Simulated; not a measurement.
# How much do the gradients of H6OF4 depend on the method?

Cell: a Materials Project structure (computed, not necessarily an observed phase), atoms as given.

Space group P-1 (No. 2); a = 5.3864, b = 6.1136, c = 6.7937 Å, α = 101.98°, β = 113.15°, γ = 107.73°.

| site | Wyckoff | site symmetry | x | y | z |
| --- | --- | --- | --- | --- | --- |
| H1 | 2i | 1 | 0.5665 | 0.7708 | 0.0027 |
| H3 | 2i | 1 | 0.4008 | 0.5266 | 0.7609 |
| H5 | 2i | 1 | 0.7255 | 0.7606 | 0.8384 |
| H7 | 2i | 1 | 0.6075 | 0.1804 | 0.7493 |
| H9 | 2i | 1 | 0.8798 | 0.3078 | 0.6050 |
| H11 | 2i | 1 | 0.9129 | 0.8098 | 0.6146 |
| O | 2i | 1 | 0.5994 | 0.6615 | 0.8938 |
| F15 | 2i | 1 | 0.5334 | 0.0991 | 0.8384 |
| F17 | 2i | 1 | 0.6979 | 0.3088 | 0.6200 |
| F19 | 2i | 1 | 0.1146 | 0.3195 | 0.5871 |
| F21 | 2i | 1 | 0.0722 | 0.0980 | 0.2379 |

One atom of each set is listed.

First run. Level of theory: DFT, PBE, plane waves and PAW, scalar-relativistic, 420 eV cutoff, Γ-centred 5×4×4 k-points, Fermi–Dirac smearing 0.02 eV.

```
site  V_zz (10²¹ V/m²)     η
  H1              2.84  0.13
  H3              2.27  0.18
  H5              2.55  0.17
  H7              2.62  0.03
  H9              1.74  0.01
 H11              2.18  0.04
   O            -13.78  0.07
 F15             18.36  0.22
 F17             15.30  0.41
 F19             -8.87  0.37
 F21             16.75  0.31
```

Second run. The same atoms and settings, except that the functional is PBEsol.

Question: Given the first result, estimate the second.

Answer: 

```tsv
site	V_zz	η	change of V_zz
H1	2.90	0.13	+0.06
H3	2.34	0.17	+0.07
H5	2.61	0.16	+0.06
H7	2.68	0.03	+0.06
H9	1.80	0.01	+0.06
H11	2.24	0.04	+0.06
O	-13.43	0.07	+0.35
F15	17.93	0.23	-0.43
F17	15.01	0.42	-0.29
F19	-8.81	0.37	+0.06
F21	16.37	0.32	-0.38
```

The largest change of V_zz is on F15, from 18.36 to 17.93. In per cent, |V_zz| changes by +2 to +4 on H, -3 on O, -2 to -1 on F (all sites that start above 0.5).

For the first run: At this cell the principal stresses reach 5 GPa in size with PBE, which can matter for small gradients. The largest force is 0.4 eV/Å, so the atoms aren't at the calculated equilibrium and relaxing them would move these values.
For the second run: The largest force is 0.6 eV/Å, so the atoms aren't at the calculated equilibrium and relaxing them would move these values.

Of two timed runs behind this (inputs of 22 atoms), the shorter took 24 s of wall time and the longer 27 s, on one thread of Intel Xeon Platinum 8488C (Sapphire Rapids). Launch command: `dft run input.yaml --threads 1 --pin off --max-ram 2560MiB --backend cpu --events-out ev --progress --plain --runs-dir out`. The hosts were shared, and the program was a development build.
